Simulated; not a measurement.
How settings move the results for YSe

```yaml
crystal:
  lattice:
    - [0.00000, 2.87500, 2.87500]
    - [2.87500, 0.00000, 2.87500]
    - [2.87500, 2.87500, 0.00000]
  atoms:
    - { symbol: Y, position: [0.00000, 0.00000, 0.00000] }
    - { symbol: Se, position: [0.50000, 0.50000, 0.50000] }
```

Atoms are numbered in the order listed.

Conventional cell: a = 5.750 Å, b = 5.750 Å, c = 5.750 Å, α = 90.00°, β = 90.00°, γ = 90.00°. Y (atom 1) has 6 Se at 2.88 Å as nearest neighbours. Se (atom 2) has 6 Y at 2.88 Å as nearest neighbours.

The cell is COD entry 1527462, as deposited and not checked against the literature; nothing was relaxed.

Spin polarisation is left out, and whether a magnetic state lies lower isn't shown here.

Computed with DFT, PBE, PAW with the program's default frozen-core files, scalar-relativistic.

Numerical set-up: a Γ-centred 7×7×7 k mesh, Fermi–Dirac smearing of 0.03 eV, cutoff 420 eV, no spin polarisation. One setting is then changed at a time.

P includes the program's estimate of the Pulay (finite-basis) term, listed apart; without it the pressure would be far more sensitive to the cutoff.

```json
{"PAW cutoff (eV)": "420 (base)", "free energy less the base's (meV/atom)": "0.0", "P (GPa)": "0.89", "Pulay term in P (GPa)": "0.01"}
{"PAW cutoff (eV)": "200", "free energy less the base's (meV/atom)": "1771", "P (GPa)": "1.04", "Pulay term in P (GPa)": "?"}
{"PAW cutoff (eV)": "250", "free energy less the base's (meV/atom)": "233", "P (GPa)": "0.96", "Pulay term in P (GPa)": "12.24"}
{"PAW cutoff (eV)": "300", "free energy less the base's (meV/atom)": "16.5", "P (GPa)": "0.87", "Pulay term in P (GPa)": "?"}
{"PAW cutoff (eV)": "500", "free energy less the base's (meV/atom)": "-0.2", "P (GPa)": "0.89", "Pulay term in P (GPa)": "0.00"}
{"PAW cutoff (eV)": "600", "free energy less the base's (meV/atom)": "-0.3", "P (GPa)": "0.88", "Pulay term in P (GPa)": "0.00"}
```

**Question.** Give the missing entry: row "200", column "Pulay term in P (GPa)".

**Answer.** 57.03.

**Question.** Give the missing entry: row "300", column "Pulay term in P (GPa)".

**Answer.** 1.33.

Time and hardware: 6 timed runs behind this (inputs of 2 atoms) took 2 to 14 s of wall time each (median 2.4 s), on one thread (processor not recorded). The program was a development build.
